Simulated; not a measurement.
## Ga: the change of largest V_zz and pressure with volume scale

All results are calculated. Periodic Kohn-Sham DFT of a crystal at fixed atoms, scaled to volume_scale times the given cell; pressure positive in compression, energy less spherical unpolarised free atoms, largest_vzz the field gradient of largest size among the nuclei.

The cell before it is scaled or strained (space group Cmcm, No. 63):
```
CELL_PARAMETERS angstrom
1.45000 -4.06500 0.00000
1.45000 4.06500 0.00000
0.00000 0.00000 3.17000
ATOMIC_POSITIONS crystal
Ga 0.86700 0.13300 0.25000
Ga 0.13300 0.86700 0.75000
```

Settings of every row: method frozen-core PAW; functional PBE; relativity scalar; k mesh 12x12x10; filling fermi-dirac; smearing width 0.08 eV; wave cutoff 420 eV; paw set soft_2.

Atom start moment: 0 on all atoms.

Limits: no gap: field gradients move with the k mesh.

| row | volume scale | V (Å³/atom) | largest V_zz (1e21 V/m^2) | pressure (GPa) |
| --- | --- | --- | --- | --- |
| 1 | 0.94 | 17.564 | -2.933 | 5.568 |
| 2 | 0.95 | 17.751 | -2.916 | 4.81 |
| 3 | 0.96 | 17.937 | -2.899 | 4.096 |
| 4 | 0.98 | 18.311 | -2.864 | 2.79 |
| 5 | 0.99 | 18.498 | -2.848 | 2.192 |
| 6 | 1 | 18.685 | -2.821 | 1.629 |
| 7 | 1.01 | 18.872 | -2.803 | 1.098 |
| 8 | 1.02 | 19.058 | -2.78 | 0.597 |
| 9 | 1.04 | 19.432 | ? | ? |
| 10 | 1.05 | 19.619 | -2.711 | -0.739 |
| 11 | 1.06 | 19.806 | -2.683 | -1.135 |

Question: what largest V_zz and pressure should row 9 give?

Worked fit of largest V_zz. Take t = volume scale − 1. The shown rows have t = -0.06, -0.05, -0.04, -0.02, -0.01, 0, 0.01, 0.02, 0.05, 0.06. Least squares give largest V_zz = −2.824 + 2.072 × t + 4.41 × t² 1e21 V/m^2; a straight line predicts inner rows, each left out in turn, worse (root mean square 0.0061 against 0.0024 1e21 V/m^2). The rows lie off it by -0.001, 0.001, 0.001, 0.000, -0.004, 0.003, 0.000, 0.001, -0.002, 0.001. The withheld row has t = 0.04, so the fit gives −2.824 + 2.072 × (0.04) + 4.41 × (0.04)² = -2.734 1e21 V/m^2.

The calculation gave -2.736 1e21 V/m^2. The fit lies 0.002 1e21 V/m^2 (0.8 % of the column's range) above it; its largest miss of a shown row is 0.004 1e21 V/m^2.

Worked fit of pressure. Take u = (V_r/V)^(2/3) − 1 with V_r = 18.591 Å³ an atom, which is twice the finite (Eulerian) strain; such expansions in the strain, on which the Birch-Murnaghan equation of state is built, carry the rest volume and the bulk modulus. The shown rows have u = 0.03861, 0.0313, 0.02416, 0.01017, 0.00335, -0.00336, -0.00995, -0.0164, -0.03524, -0.04133. Least squares give pressure = 1.9073 + 84.055 × u + 266.03 × u² + 326 × u³ GPa; a parabola predicts inner rows, each left out in turn, worse (root mean square 0.0043 against 0.0018 GPa). The rows lie off it by 0.000, 0.001, -0.002, 0.000, 0.000, 0.001, 0.001, -0.002, 0.000, 0.000. The pressure vanishes at u = -0.0245, or V = 19.3 Å³ an atom, and there the bulk modulus at fixed shape and fractions is B = −V dP/dV = (2/3)(1 + u) dP/du = 46.6 GPa. Letting shape and atoms relax would as a rule lower it, by much in layered, chain or molecular crystals. The withheld row has u = -0.02906, so the fit gives 1.9073 + 84.055 × (-0.02906) + 266.03 × (-0.02906)² + 326 × (-0.02906)³ = -0.319 GPa.

The calculation gave -0.319 GPa. The fit meets it to the printed digit.

Run times: 10 timed runs behind this (inputs of 2 atoms) needed 5.8 to 22 s of wall time each (median 6.2 s), on one thread of Intel Xeon Platinum 8488C (Sapphire Rapids), where recorded. Some hosts were shared, and the program was a development build.
